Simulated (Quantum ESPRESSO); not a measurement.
TePtSe under changes of volume

One of the cells (23.550 Å³/atom); the others are scaled copies at fixed shape and fractional positions:

```
Pt Te Se
1.0
     3.90767    0.00000    0.00000
    -1.95383    3.38414    0.00000
     0.00000    0.00000    5.34241
Pt Te Se
1 1 1
Direct
  0.33333 0.66667 0.99249
  0.00000 0.00000 0.25261
  0.66667 0.33333 0.75490
```

The cell comes from a database or a generator and needn't be the stable form of this composition.

```yaml
Program: Quantum ESPRESSO 7.5
Functional: r2SCAN
Potentials_or_basis: SG15 PBE 1.2
Cutoff: 952 eV
Density_cutoff: 3810 eV
k_mesh: 4 × 4 × 3
Occupations: fermi-dirac, width 0.05 eV
Spin: no spin polarisation
```

```tsv
volume (Å³/atom)	energy over the lowest point (meV/atom)	pressure (GPa)	largest force (eV/Å)
22.137	29.66	7.5	0.819
22.608	11.94	4.6	0.517
23.079	2.36	1.9	0.241
23.550	0.00	-0.4	0.121
24.021	?	?	?
24.492	13.77	-4.2	0.456
24.962	28.52	-5.8	0.647
```

What does the run at 24.021 Å³/atom give?

Energy over the lowest point 4.04 meV/atom; pressure -2.4 GPa; largest force 0.295 eV/Å.

Worked out: A Birch-Murnaghan fit of order 3 (a polynomial in V^(-2/3)) to the other rows has its minimum at 23.48 Å³/atom with B0 = V·E''(V) = 110 GPa and B' = 4.9 at fixed shape and positions, which overstates the stiffness. It gives 4.04 meV/atom at 24.021 Å³/atom, against the run's 4.04, and -dE/dV = -2.4 GPa, against -2.4.

Energies are extrapolated to zero smearing.

Caveats: all runs use coarse meshes; the potentials were made for another functional, which shifts forces and pressure.

Run times: 7 timed runs behind this (r2SCAN single point; inputs of 3 atoms) needed 80 to 95 s of wall time each (median 86 s), on 2 MPI ranks of Intel Xeon 6975P-C (Granite Rapids). Launch command: `OMP_NUM_THREADS=1 mpirun -n 2 pw.x -nk 2 -in pw.in > pw.out`. The hosts were shared, so the times are rough.
